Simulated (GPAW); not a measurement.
MgBr2:

```
Br Mg
1.0
     3.81000    0.00000    0.00000
    -1.90500    3.29956    0.00000
     0.00000    0.00000    6.26000
Br Mg
2 1
Direct
  0.66667 0.33333 0.75000
  0.33333 0.66667 0.25000
  0.00000 0.00000 0.00000
```

- Program: GPAW 26.7.0
- Task: relaxation of cell and atoms
- Functional: PBEsol
- Dispersion: D3(BJ)+ATM
- Potentials or basis: PAW data sets generated in the run's folder for this functional
- Cutoff: 800 eV
- Basis: pw
- k mesh: 6 × 6 × 3
- Occupations: fermi-dirac, width 0.05 eV
- Spin: no spin polarisation

At the start: pressure -2.1 GPa; volume 26.23 Å³/atom.

Problem. How do energy, volume and symmetry change on relaxing?

Solution. Over 8 steps the energy falls by 11.3 meV/atom and the volume is 25.07 Å³/atom (-4.4 %); space group P-3m1 (No. 164, to 0.05 Å).

The path:
| step | energy change (eV) | largest force (eV/Å) | pressure (GPa) | volume (Å³) |
| --- | --- | --- | --- | --- |
| 1 | 0.0000 | 0.3902 | -2.13 | 78.70 |
| 2 | -0.0091 | 0.3311 | -1.85 | 78.30 |
| 3 | -0.0328 | 0.0451 | 0.03 | 76.01 |
| 4 | -0.0329 | 0.0212 | -0.09 | 76.12 |
| 5 | -0.0329 | 0.0183 | -0.10 | 76.12 |
| 6 | -0.0334 | 0.0146 | -0.15 | 75.82 |
| 7 | -0.0337 | 0.0224 | -0.10 | 75.47 |
| 8 | -0.0338 | 0.0138 | 0.00 | 75.20 |

Final structure:
```cif
data_structure
_symmetry_space_group_name_H-M 'P 1'
_symmetry_Int_Tables_number 1
_cell_length_a 3.7696
_cell_length_b 3.7696
_cell_length_c 6.1109
_cell_angle_alpha 90.000
_cell_angle_beta 90.000
_cell_angle_gamma 120.000
_cell_volume 75.20
loop_
_atom_site_label
_atom_site_type_symbol
_atom_site_fract_x
_atom_site_fract_y
_atom_site_fract_z
_atom_site_occupancy
Br1 Br 0.66667 0.33333 0.75278 1
Br2 Br 0.33333 0.66667 0.24722 1
Mg1 Mg 0.00000 0.00000 0.00000 1
```

Caveat: the real-space grid changes only in steps as the cell moves.

Timing: the GPAW run behind this (3 atoms in its input) needed 4.6 min of wall time on one thread of Intel Xeon at 2.5 GHz (Skylake/Cascade Lake). The host was shared with other jobs.
